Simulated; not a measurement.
A crystal relaxed with r2SCAN in a PAW code has space group C2/c (No. 15) and a = 8.722 Å, b = 6.310 Å, c = 7.324 Å, β = 115.0°.

| atom | site | x | y | z |
| --- | --- | --- | --- | --- |
| Xx | 4e | 0.0000 | 0.4552 | 0.7500 |
| Al | 4a | 0.0000 | 0.0000 | 0.0000 |
| F | 8f | 0.7219 | 0.5190 | 0.1139 |
| F | 4e | 0.0000 | 0.9402 | 0.2500 |
| F | 8f | 0.9875 | 0.7164 | 0.5274 |

r2SCAN gives a direct gap of 8.21 eV at Γ. With HSE06 the gap is 9.63 eV and direct, at Γ. Meshes: r2SCAN 6×6×4, HSE06 4×4×2. r2SCAN's ε∞ is 2.0 along all three axes, to this precision.

Question: Which element is Xx?
A. Ba
B. Ca
C. Sr
D. Mg

Answer: B. Xx is Ca: a 14-atom cell of CaAlF5 (C2/c) from a materials database. Around Ca lie 7 F at 2.21–2.49 Å; around Al lie 6 F at 1.76–1.87 Å; around F lie 1 Al at 1.76 Å and 1 Ca at 2.21 Å; around F lie 2 Al at 1.87 Å and 1 Ca at 2.49 Å; around F lie 1 Al at 1.81 Å and 2 Ca at 2.29–2.34 Å.

The values are computed, spin-unpolarised, and not measurements.

The meshes of the hybrids are coarse, so their gaps aren't converged to the digits shown.

For a response run the program warns that the ground state's bands aren't all converged, so ε∞ carries an extra error.

Cost: 7 timed runs behind this (inputs of 14 atoms) took 7 to 52 s of wall time each (median 17 s), on one NVIDIA H100 GPU, with 2 threads of AMD EPYC 7R13 (Zen 3). Of these: r2SCAN single point, 7 s; r2SCAN relaxation, 17 s; HSE06 single point, 48 s. Each time covers all that its run computed. The hosts were shared with other jobs. The program was a development build.
